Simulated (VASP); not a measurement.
SrAl2Ge2:

```
CELL_PARAMETERS angstrom
4.22796 0.00000 0.00000
-2.11398 3.66152 0.00000
0.00000 0.00000 7.47074
ATOMIC_POSITIONS crystal
Sr 0.00000 0.00000 0.00000
Ge 0.33333 0.66667 0.27405
Ge 0.66667 0.33333 0.72595
Al 0.33333 0.66667 0.62388
Al 0.66667 0.33333 0.37612
```

The cell comes from a database or a generator and needn't be the stable form of this composition.

- Program: VASP 6.6.1
- Task: single point
- Functional: PBE
- Potentials or basis: VASP PAW PBE potentials, release 64 (Sr_sv, Ge_d, Al)
- Cutoff: 520 eV
- k mesh: 7 × 7 × 4
- Occupations: fermi-dirac, width 0.05 eV
- Spin: no spin polarisation

On this cell: pressure 1.2 GPa; largest force 0.161 eV/Å; band gap on the k mesh none (metal or under the smearing width).

The same run follows on a disturbed copy (atoms moved at random, drawn with an rms of 0.05 Å):

```
CELL_PARAMETERS angstrom
4.22796 0.00000 0.00000
-2.11398 3.66152 0.00000
0.00000 0.00000 7.47074
ATOMIC_POSITIONS crystal
Sr 0.99752 0.98890 0.00401
Ge 0.32929 0.66293 0.27330
Ge 0.67266 0.33070 0.72739
Al 0.33955 0.66150 0.62343
Al 0.65773 0.33539 0.38137
```

Task: What changes?

Result: The energy (extrapolated to zero smearing) moves by +2.3 meV/atom; pressure 1.3 GPa; largest force 0.345 eV/Å; band gap on the k mesh none (metal or under the smearing width).

Forces in eV/Å, atoms in the order of the input:
```
Sr  -0.015  0.084 -0.082
Ge  -0.167  0.082 -0.028
Ge   0.026 -0.088  0.227
Al  -0.085  0.066  0.085
Al   0.240 -0.144 -0.201
```

Stress tensor (GPa, compression positive):
```
 1.48 -0.40  0.29
-0.40  1.02 -0.12
 0.29 -0.12  1.25
```

Time and hardware: of two timed runs behind this (PBE single point; inputs of 5 atoms), the shorter needed 74 s of wall time and the longer 4.3 min, on one MPI rank of Intel Xeon Platinum 8259CL (Skylake/Cascade Lake). Launch command: `mpirun -np 1 vasp_std > vasp.out`. The hosts were shared with other jobs, which can slow a run.
